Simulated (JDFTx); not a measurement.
Input of a JDFTx 1.7.0 (patched build) run:

File BaO2.in:

```
lattice \
   -3.5919914177     3.5919914177     3.5919914177 \
    3.5919914177    -3.5919914177     3.5919914177 \
    6.4048487542     6.4048487542    -6.4048487542
coords-type Lattice
ion Ba     0.0000000000     0.0000000000     0.0000000000 1
ion O      0.6093000000     0.6093000000     0.0000000000 1
ion O      0.3907000000     0.3907000000     0.0000000000 1

ion-species pseudo/Ba.upf
ion-species pseudo/O.upf
elec-cutoff 42 336
elec-ex-corr gga-PBEsol
kpoint-folding 10 10 10
elec-smearing Fermi 0.0018374661
elec-n-bands 17
electronic-SCF nIterations 100 energyDiffThreshold 1e-09
electronic-minimize nIterations 30 energyDiffThreshold 1e-7
converge-empty-states yes
forces-output-coords Cartesian

dump-name run.$VAR
dump End Ecomponents EigStats BandEigs Kpoints Forces Stress
```

Potentials or basis: PseudoDojo-SR-PBEsol-0.4.1-standard with smoothed tails.

Command:

```sh
$ jdftx -c 1 -i BaO2.in -o BaO2.out
```

Estimate the largest force.

0.245 eV/Å.

Estimate the pressure.

-0.9 GPa.

Predict the band gap on the k mesh.

2.04 eV, direct.

Stress tensor (GPa, compression positive):
```
-0.79  0.00  0.00
 0.00 -0.79  0.00
 0.00  0.00 -1.17
```

Caveat: this release of the barium file is off; spin-orbit coupling is left out, which moves the levels of the heavy elements. A k mesh can miss the band edges.

Cost: a run of the PBEsol single point behind this (3 atoms in its input) took 5.7 min of wall time on one thread of AMD EPYC 7R43 (Zen 3). The host was shared, so the time is rough.
